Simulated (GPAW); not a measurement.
# Nb2AlC (P6_3/mmc) in GPAW: settings compared

Aim: see how the results for Nb2AlC move with the level of theory and the settings. Levels: LDA, PBEsol. Tasks: single point.

Program: GPAW 26.7.0. These are calculated values, not measurements. Logs are shortened: lines on timing, memory, paths and dates and some standing lists are left out, and cuts for length are marked. The log counts tension as positive stress, the text compression.

**1. Starting point**

It takes space group P6_3/mmc (No. 194, hexagonal). Conventional cell: a = 3.123 Å, b = 3.123 Å, c = 13.938 Å, α = 90.00°, β = 90.00°, γ = 120.00°. Nb (site symmetry 3m) is surrounded by 3 C at 2.19 Å. Around Al (site symmetry -6m2) lie 6 Nb at 2.87 Å and 6 Al at 3.12 Å. C (site symmetry -3m) is surrounded by 6 Nb at 2.19 Å.

The cell is a database's computed one.

**2. Single point, LDA**

Input file run.py:

```python
from ase import Atoms
from ase.dft.bandgap import bandgap
from ase.io import write
from ase.units import GPa
from gpaw import GPAW, PW

atoms = Atoms(['Nb', 'Nb', 'Nb', 'Nb', 'Al', 'Al', 'C', 'C'],
              cell=[[3.1225695162, 0.0, 0.0],
                    [-1.5612847581, 2.7042245261, 0.0],
                    [0.0, 0.0, 13.93806553]],
              scaled_positions=[[0.3333333333, 0.6666666667, 0.4102514],
                                [0.6666666667, 0.3333333333, 0.9102514],
                                [0.6666666667, 0.3333333333, 0.5897486],
                                [0.3333333333, 0.6666666667, 0.0897486],
                                [0.6666666667, 0.3333333333, 0.25],
                                [0.3333333333, 0.6666666667, 0.75],
                                [0.0, 0.0, 0.5],
                                [0.0, 0.0, 0.0]],
              pbc=True)

calc = GPAW(mode=PW(600),
            xc='LDA',
            kpts={'size': (8, 8, 2), 'gamma': True},
            occupations={'name': 'fermi-dirac', 'width': 0.05},
            nbands=60,
            maxiter=120,
            txt='gpaw.txt')
atoms.calc = calc
energy = atoms.get_potential_energy()
forces = atoms.get_forces()
stress = atoms.get_stress()
calc.write('gs.gpw')
write('result.traj', atoms)
print(f'Energy: {energy:.6f} eV')
print('Forces (eV/A):')
print(forces.round(4))
print('Stress (GPa):', (stress / GPa).round(3))
print('Fermi level:', round(calc.get_fermi_level(), 4), 'eV')
print(f'Gap: {bandgap(calc)[0]:.4f} eV, direct: {bandgap(calc, direct=True)[0]:.4f} eV')
```

Potentials or basis: the program's PAW data sets (release 1.2.1) made for this functional, pw.

Run with:

```
$ OMP_NUM_THREADS=1 python run.py
```

gpaw.txt:

```text
__  _  _
 | _ |_)|_||  |
 |__||  | ||/\| - 26.7.0

Input parameters:
  mode=PW(ecut=600.0),
  kpts=MonkhorstPack(size=(8, 8, 2), gamma=True),
  maxiter=120,
  nbands=60,
  occupations=Occupations(name='fermi-dirac', width=0.05),
  xc=XC(name='LDA')

Diagonalizing LCAO Hamiltonian
Converting LCAO to pw mode

            Nb

         Al

            Nb

       C Nb

            Al

         Nb

       C

Atoms  # Å, Bohr magnetons
|   | symbol |         x |        y |         z |    initial magnetic moments |
|---|--------|-----------|----------|-----------|-----------------------------|
| 0 |     Nb | -0.000000 | 1.802816 |  5.718111 | ( 0.0000,  0.0000,  0.0000) |
| 1 |     Nb |  1.561285 | 0.901408 | 12.687144 | ( 0.0000,  0.0000,  0.0000) |
| 2 |     Nb |  1.561285 | 0.901408 |  8.219955 | ( 0.0000,  0.0000,  0.0000) |
| 3 |     Nb | -0.000000 | 1.802816 |  1.250922 | ( 0.0000,  0.0000,  0.0000) |
| 4 |     Al |  1.561285 | 0.901408 |  3.484516 | ( 0.0000,  0.0000,  0.0000) |
| 5 |     Al | -0.000000 | 1.802816 | 10.453549 | ( 0.0000,  0.0000,  0.0000) |
| 6 |      C |  0.000000 | 0.000000 |  6.969033 | ( 0.0000,  0.0000,  0.0000) |
| 7 |      C |  0.000000 | 0.000000 |  0.000000 | ( 0.0000,  0.0000,  0.0000) |

Unit cell  # Å
| periodic |         x |        y |         z |   lengths |     angles |
|----------|-----------|----------|-----------|-----------|------------|
|      yes |  3.122570 | 0.000000 |  0.000000 |  3.122570 |  90.000000 |
|      yes | -1.561285 | 2.704225 |  0.000000 |  3.122570 |  90.000000 |
|      yes |  0.000000 | 0.000000 | 13.938066 | 13.938066 | 120.000000 |

Number of symmetries: 12
Symmetry operations  # r_c * U_cc + t_c -> r_c
|    | kind |            matrix            |
|----|------|------------------------------|
|  0 |  σ   |  1, 1, 0,  0,-1, 0,  0, 0, 1 |
|  1 |  S6  |  1, 1, 0, -1, 0, 0,  0, 0,-1 |
|  2 |  E   |  1, 0, 0,  0, 1, 0,  0, 0, 1 |
|  3 |  C2  |  1, 0, 0, -1,-1, 0,  0, 0,-1 |
|  4 |  C2  |  0, 1, 0,  1, 0, 0,  0, 0,-1 |
|  5 |  C3  |  0, 1, 0, -1,-1, 0,  0, 0, 1 |
|  6 |  S6  |  0,-1, 0,  1, 1, 0,  0, 0,-1 |
|  7 |  σ   |  0,-1, 0, -1, 0, 0,  0, 0, 1 |
|  8 |  σ   | -1, 0, 0,  1, 1, 0,  0, 0, 1 |
|  9 |  i   | -1, 0, 0,  0,-1, 0,  0, 0,-1 |
| 10 |  C3  | -1,-1, 0,  1, 0, 0,  0, 0, 1 |
| 11 |  C2  | -1,-1, 0,  0, 1, 0,  0, 0,-1 |

BZ-sampling:
  Number of BZ points: 128
  Number of IBZ points: 20

  Monkhorst-Pack size: [8, 8, 2]
  Monkhorst-Pack shift: [0.0625, 0.0625, 0.25]

K-points  # in reciprocal-cell coordinates
|     |                                coordinates |     weight |
|-----|--------------------------------------------|------------|
|   0 | (  0.00000000,   0.00000000,   0.00000000) | 0.00781250 |
|   1 | (  0.00000000,   0.00000000,   0.50000000) | 0.00781250 |
|   2 | (  0.12500000,   0.00000000,   0.00000000) | 0.04687500 |
|   3 | (  0.12500000,   0.00000000,   0.50000000) | 0.04687500 |
|   4 | (  0.25000000,  -0.12500000,   0.00000000) | 0.04687500 |
|   5 | (  0.25000000,  -0.12500000,   0.50000000) | 0.04687500 |
|   6 | (  0.25000000,   0.00000000,   0.00000000) | 0.04687500 |
|   7 | (  0.25000000,   0.00000000,   0.50000000) | 0.04687500 |
|   8 | (  0.37500000,  -0.12500000,   0.00000000) | 0.09375000 |
|   9 | (  0.37500000,  -0.12500000,   0.50000000) | 0.09375000 |
| ... |                                            |            |
|  19 | (  0.50000000,   0.50000000,   0.50000000) | 0.02343750 |

Plane wave coefficients: 3956
Cutoff: 600.0 eV

Spin-components: 1 (collinear spins)
Bands:           60
Projectors:      44
Spin-degeneracy: 2
Datatype:        complex128

Parallelization:
  kpt:    1
  domain: 1
  band:   1

Density:
  Valence electrons: 66.0
  Components: 1
  Grid points: [18 18 80]
  Charge: 0.0  # |e|

Potential:
  Grid points: [18 18 80]

species:
  Nb:
    name:    Niobium
    Z:       41.0
    valence: 13
    core:    28
    charge:  0.0  # [|e|]
    compensation charges:
      type: gauss
      rc: 0.40  # [Å]
      lmax: 2
    cutoffs:
      filter: 2.35  # [Å]
      core: 1.51  # [Å]
    projectors
    | kind |    occ | energy [eV] | rcut [Å] |
    |------|--------|-------------|----------|
    |   4s |  2.000 |     -58.430 |    1.323 |
    |   5s |  1.000 |      -4.193 |    1.323 |
    |   4p |  6.000 |     -34.616 |    1.323 |
    |   5p |  0.000 |      -1.221 |    1.323 |
    |   4d |  4.000 |      -3.208 |    1.244 |
    |    d |        |      24.003 |    1.244 |

    Using partial waves for Nb as LCAO basis

  Al:
    name:    Aluminium
    Z:       13.0
    valence: 3
    core:    10
    charge:  0.0  # [|e|]
    compensation charges:
      type: gauss
      rc: 0.34  # [Å]
      lmax: 2
    cutoffs:
      filter: 1.91  # [Å]
      core: 2.36  # [Å]
    projectors
    | kind |    occ | energy [eV] | rcut [Å] |
    |------|--------|-------------|----------|
    |   3s |  2.000 |      -7.830 |    1.085 |
    |   3p |  1.000 |      -2.783 |    1.085 |
    |    s |        |      19.382 |    1.085 |
    |    p |        |      24.428 |    1.085 |
    |    d |        |       0.000 |    1.085 |

    Using partial waves for Al as LCAO basis

  C:
    name:    Carbon
    Z:       6.0
    valence: 4
    core:    2
    charge:  0.0  # [|e|]
    compensation charges:
      type: gauss
      rc: 0.20  # [Å]
      lmax: 2
    cutoffs:
      filter: 1.14  # [Å]
      core: 1.14  # [Å]
    projectors
    | kind |    occ | energy [eV] | rcut [Å] |
    |------|--------|-------------|----------|
    |   2s |  2.000 |     -13.639 |    0.635 |
    |   2p |  2.000 |      -5.414 |    0.635 |
    |    s |        |      13.573 |    0.635 |
    |    p |        |      21.797 |    0.635 |
    |    d |        |       0.000 |    0.635 |

    Using partial waves for C as LCAO basis

Reference energy: -430376.567924  # eV

eigensolver:
  PPCG
  Converge bands: occupied
  niter=2

density mixing:
  MSR1-Mixer
  Pratt-step length: 0.05
  Maximum mixing coefficient: 0.75
  Old densities: 10
  SVD Regularization: 0.005
  Good broyden scale: 1.0
  Trust region scale: 1.0
  Backstep threshold: 4.0
  History deletion threshold: 6.0
  Fourier metric: weight=20.0, sigma=0.015

occupation numbers:
  Fermi-Dirac:
    width: 0.0500  # eV

poisson solver:
  ecut: 4800.0  # eV

xc functional:
  name: None

convergence criteria:
- Maximum [total energy] change in last 3 cyles: 0.0005 eV / valence electron
- Maximum integral of absolute [dens]ity change: 0.0001 electrons / valence electron
- Maximum integral of absolute [eigenst]ate change: 4e-08 eV^2 / valence electron
maximum number of iterations: 120

SCF iterations
|iter     | |      energy | eigst |  dens |
|---------|-|-------------|-------|-------|
|iter:   1| |  -88.206255 | +0.26 |       |
|iter:   2| |  -85.602226 | -1.59 | -0.85 |
|iter:   3| |  -79.283199 | -0.48 | -0.90 |
|iter:   4| |  -79.318425 | -1.63 | -1.53 |
|iter:   5| |  -78.988177 | -2.33 | -1.63 |
|iter:   6| |  -78.971682 | -3.02 | -1.90 |
|iter:   7| |  -78.970442c| -4.00 | -2.65 |
|iter:   8| |  -78.970385c| -5.43 | -3.30 |
|iter:   9| |  -78.970388c| -6.83 | -3.98 |
|iter:  10| |  -78.970411c| -7.81c| -4.62c|

Converged in 10 steps
Energy contributions relative to reference atoms: (reference = -430376.567924)

Energy contributions:
  Kinetic:          14.073555
  Coulomb:         -33.923760
  Zero:             -0.386665
  External:          0.000000
  Xc:              -58.713392
  Entropy:          -0.040299
  Spinorbit:         0.000000
  ----------------------------
  Free energy:     -78.990560
  Extrapolated:    -78.970411

dipole moment: (-6.199365, -10.737615, -27.671811)  # |e|*Ang

Fermi level: 10.055
Eigenvalues  # (at kpt = [0.000, 0.000, 0.000])
| band index |      eig [eV] | occ [0-2] |
|------------|---------------|-----------|
|          0 |       -44.939 |     2.000 |
|        ... |               |           |
|         26 |         7.473 |     2.000 |
|         27 |         8.301 |     2.000 |
|         28 |         8.582 |     2.000 |
|         29 |         9.169 |     2.000 |
|         30 |         9.733 |     1.997 |
|         31 |         9.733 |     1.997 |
[... 8 lines left out ...]
|         40 |        12.111 |     0.000 |
|         41 |        12.111 |     0.000 |
|        ... |               |           |
|         59 |        22.069 |     0.000 |

No gap
No difference between direct/indirect transitions

Forces  # eV/Ang
|        x |        y |        z |
|----------|----------|----------|
|  0.00000 |  0.00000 |  0.94428 |  # Nb   0
| -0.00000 |  0.00000 |  0.94724 |  # Nb   1
|  0.00000 |  0.00000 | -0.94428 |  # Nb   2
|  0.00000 |  0.00000 | -0.94724 |  # Nb   3
|  0.00000 |  0.00000 |  0.00268 |  # Al   4
|  0.00000 |  0.00000 | -0.00268 |  # Al   5
| -0.00000 |  0.00000 |  0.00000 |  # C    6
|  0.00000 | -0.00000 |  0.00000 |  # C    7

Stress tensor  # eV/Ang^3
|         x |         y |        z |
|-----------|-----------|----------|
|  0.063071 | -0.000000 | 0.000000 |
| -0.000000 |  0.063071 | 0.000000 |
|  0.000000 |  0.000000 | 0.071613 |

# Writing to gs.gpw (mode='')
```

stdout:

```text
Energy: -78.970411 eV
Forces (eV/A):
[[ 0.      0.      0.9443]
 [-0.      0.      0.9472]
 [ 0.      0.     -0.9443]
 [ 0.      0.     -0.9472]
 [ 0.      0.      0.0027]
 [ 0.      0.     -0.0027]
 [-0.      0.      0.    ]
 [ 0.     -0.      0.    ]]
Stress (GPa): [10.105 10.105 11.474  0.     0.    -0.   ]
Fermi level: 10.0549 eV
Gap: 0.0000 eV, direct: 0.0000 eV
```

Wall time 44 s (1 thread of AMD EPYC 9R45 (Zen 5), shared host); peak memory 0.29 GiB.

What came out:

```
Free energy            : -78.9906 eV
Pressure               : -10.6 GPa
Largest force          : 0.947 eV/Å
Band gap on the k mesh : none (metal or under the smearing width)
```

Forces on the atoms (eV/Å):
```
Nb   0.000  0.000  0.944
Nb   0.000  0.000  0.947
Nb   0.000  0.000 -0.944
Nb   0.000  0.000 -0.947
Al   0.000  0.000  0.003
Al   0.000  0.000 -0.003
C    0.000  0.000  0.000
C    0.000  0.000  0.000
```

Stress tensor (GPa, compression positive):
```
-10.11   0.00   0.00
  0.00 -10.11   0.00
  0.00   0.00 -11.47
```

Caveat: the cutoff is short for stress and forces, so pressures can be off by a GPa or more.

**3. Single point, PBEsol**

Changes to run.py since step 2:

```diff
@@ -4,3 +4,5 @@
 from ase.units import GPa
-from gpaw import GPAW, PW
+from gpaw import GPAW, PW, setup_paths
+
+setup_paths.insert(0, '.')
 
@@ -21,3 +23,3 @@
 calc = GPAW(mode=PW(600),
-            xc='LDA',
+            xc='PBEsol',
             kpts={'size': (8, 8, 2), 'gamma': True},
```

Potentials or basis: PAW data sets generated in the run's folder for this functional, pw.

Run with:

```
$ gpaw-setup -f PBEsol Al C Nb
$ OMP_NUM_THREADS=1 python run.py
```

Wall time 47 s (1 thread of AMD EPYC 9R45 (Zen 5), shared host); peak memory 0.29 GiB.

The run converged. Its results:

```
Free energy            : -76.4284 eV
Pressure               : -6.6 GPa
Largest force          : 0.763 eV/Å
Band gap on the k mesh : none (metal or under the smearing width)
```

Forces on the atoms (eV/Å):
```
Nb   0.000  0.000  0.763
Nb   0.000  0.000  0.761
Nb   0.000  0.000 -0.763
Nb   0.000  0.000 -0.761
Al   0.000  0.000 -0.002
Al   0.000  0.000  0.002
C    0.000  0.000  0.000
C    0.000  0.000  0.000
```

Stress tensor (GPa, compression positive):
```
-6.39  0.00  0.00
 0.00 -6.39  0.00
 0.00  0.00 -7.16
```

Levels at points of the mesh, in eV from the Fermi level:
| k point | band 31 | band 32 | band 33 | band 34 | band 35 | band 36 |
| --- | --- | --- | --- | --- | --- | --- |
| (0.00, 0.00, 0.00) | -0.32 | -0.32 | -0.29 | -0.29 | 1.02 | 1.02 |
| (0.00, 0.00, 0.50) | -0.31 | -0.31 | -0.30 | -0.30 | 1.07 | 1.07 |
| (0.50, 0.50, 0.00) | -1.41 | -1.30 | 1.07 | 1.42 | 1.65 | 1.73 |
| (0.50, 0.50, 0.50) | -1.35 | -1.35 | 1.48 | 1.49 | 1.61 | 1.62 |

Caveat: the cutoff is short for stress and forces, so pressures can be off by a GPa or more.
